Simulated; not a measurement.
# HfRu: strain energy, fitted

HfRu, Pm-3m, a = 3.209 Å. The structure is a COD entry; whether it is the stable form wasn't checked. The program: PBEsol, PAW, 420 eV, Γ-centred 16×16×16 mesh on 2 atoms, Gaussian smearing 0.10 eV; no spin polarisation. Series: biaxial strain in the a-b plane, c and atoms relaxed; x is the strain in per cent. y is the free energy over the unstrained cell, V0 = 16.519 Å³/atom.

```
x (%) y (meV/atom)
 -3.0             ?
 -2.0         18.72
 -1.0          4.57
  0.0          0.00
  1.0          4.59
  2.0         17.90
  3.0         39.46
```

Question: Fit y = c2 x² + c3 x³ to the other rows, turn c2 into a modulus, and predict the missing energy.

Answer: Least squares on the rows shown. y = 4.5664 x² − 0.059099 x³. In eV per unit strain² c2 is 45.66; M is the biaxial modulus (E = M V0 ε²): 45.66 × 160.2 / (16.519) = 443 GPa. The unstrained cell keeps some stress along the strain, worth a slope of 0.11 meV/atom per %, which the form leaves out. At x = -3.0 the fit asked for gives 42.69 meV/atom. The run gave 42.61 meV/atom, so the fit is 0.08 meV/atom too high, within twice the rms miss on the fitted rows (0.07 meV/atom).

Spin–orbit coupling is left out, which can shift energies with elements as heavy as these.

Wall-clock times with 2 atoms in the input, where recorded: PBEsol single point, 7.7 s; PBEsol cell relaxation (6 runs), 83 s to 1.7 min each. They ran on one thread of Arm Neoverse V1. The times give a sense of scale, and aren't a controlled comparison. The hosts were shared with other jobs. The program was a development build.
